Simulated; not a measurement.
Runs of the program on NaTiO2. It takes space group R-3m (No. 166, trigonal). The conventional cell has a = 3.013 Å, b = 3.013 Å, c = 16.197 Å, α = 90.00°, β = 90.00°, γ = 120.00°. Ti (site symmetry -3m) is surrounded by 6 O at 2.07 Å. Na (site symmetry -3m) has 6 O at 2.35 Å as nearest neighbours. Around O (site symmetry 3m) lie 3 Ti at 2.07 Å and 3 Na at 2.35 Å. The cell comes from a database or a generator and needn't be the stable form of this composition.

```csv
task,level,potentials or basis,U,cutoff (eV),basis error allowed,gap on the mesh (eV),pressure (GPa),largest force (eV/Å)
phonons,PBEsol,"all-electron LAPW, scalar-relativistic",-,359,0.002 eV/atom,none,-,0.03
density of states,PBEsol+U,"all-electron LAPW, scalar-relativistic",Ti d U = 8 eV,339,0.002 eV/atom,none,3.4,0.12
single point,PBEsol,"all-electron LAPW, scalar-relativistic",-,367,0.001 eV/atom,none,-3.9,0.03
density of states,PBEsol+U,"all-electron LAPW, scalar-relativistic",Ti d U = 4 eV,339,0.002 eV/atom,none,(b),(a)
density of states,PBEsol,all-electron PAW datasets made for the crystal,-,420,-,none,-3.9,0.03
density of states,PBEsol,"all-electron LAPW, scalar-relativistic",-,339,0.002 eV/atom,none,-3.9,0.03
density of states,PBEsol+U,"all-electron LAPW, scalar-relativistic",Ti d U = 2 eV,339,0.002 eV/atom,none,-2.5,0.01
```

Alike in all rows: no spin polarisation; cell as given; k mesh 10 × 10 × 10; smearing fermi-dirac 0.05 eV.

Problem. Fill in the values left out.

Solution. (a) 0.06; (b) -1.1.

Caveats: an odd number of electrons without spin polarisation forces a metal; a magnetic or distorted state may lie lower; semilocal functionals often make such compounds metallic where correlation or magnetic order opens a gap, which also shifts bond lengths (some runs); U is the effective U less J, on atomic orbitals that reach past the spheres (some runs); U without spin polarisation on a metal has little footing (some runs); a metal's response needs a denser mesh (some runs); the program warned that the printed levels may be off, so bands, gaps and densities of states are rough (some runs).

A k mesh can miss the band edges.

A gap of «none» marks a metal or a gap under the smearing width.

Not every run made on this cell is shown here.

Time and hardware: 7 timed runs behind this needed 14 s to 5.1 min of wall time each (median 36 s), on 2 threads of Arm Neoverse V1 or Arm Neoverse V2. Among them: PBEsol single point (4 atoms), 41 s; PBEsol phonon run, 5.1 min. Launch command: `dft run input.yaml --threads 2 --pin off --max-ram 8192MiB --backend cpu --events-out ev --progress --plain --runs-dir out`. This isn't a like-for-like benchmark. The hosts were shared, so the times are rough. The program was a development build.
